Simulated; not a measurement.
Runs of the program on MgO2. Symmetry: R-3m, No. 166, trigonal system. The conventional cell has a = 3.210 Å, b = 3.210 Å, c = 10.482 Å, α = 90.00°, β = 90.00°, γ = 120.00°. Mg (site symmetry -3m) has 6 O at 2.11 Å as nearest neighbours. Around O (site symmetry 3m) lie 1 O at 1.49 Å. The cell comes from a database or a generator and needn't be the stable form of this composition.

| share of exact exchange | gap on the mesh (eV) | pressure (GPa) | largest force (eV/Å) |
| --- | --- | --- | --- |
| 0.2 | 4.33 | -5.6 | (a) |
| 0.1 | 3.44 | -3.2 | 0.46 |
| 0.15 | 3.89 | -4.4 | 0.64 |
| 0.05 | (b) | (c) | 0.27 |

Alike in all rows: task single point; level HSE06 form with a typed share of exact exchange; potentials or basis built-in PAW; no spin polarisation; cell as given; k mesh 5 × 5 × 5; cutoff (eV) 420; smearing fermi-dirac 0.05 eV; the mesh is coarse, so values aren't converged.

Problem. Fill in the values left out.

Solution. (a) 0.82; (b) 3.01; (c) -1.9.

Caveats: all runs use coarse meshes; odd divisions of the mesh miss points on the zone boundary, where band edges often lie, so the gap on the mesh can be too wide; the PAW data sets come from PBE, with cores solved anew for the run's functional, which leaves a small shift of forces and pressure; the thresholds are loose for stress.

A k mesh can miss the band edges.

Timing: 4 timed runs behind this (inputs of 3 atoms) took 5.3 to 5.5 s of wall time each, on 2 threads of Intel Xeon 6975P-C (Granite Rapids). Launch command: `dft run input.yaml --threads 2 --pin off --max-ram 5632MiB --backend cpu --events-out ev --progress --plain --runs-dir out`. The hosts were shared with other jobs. The program was a development build.
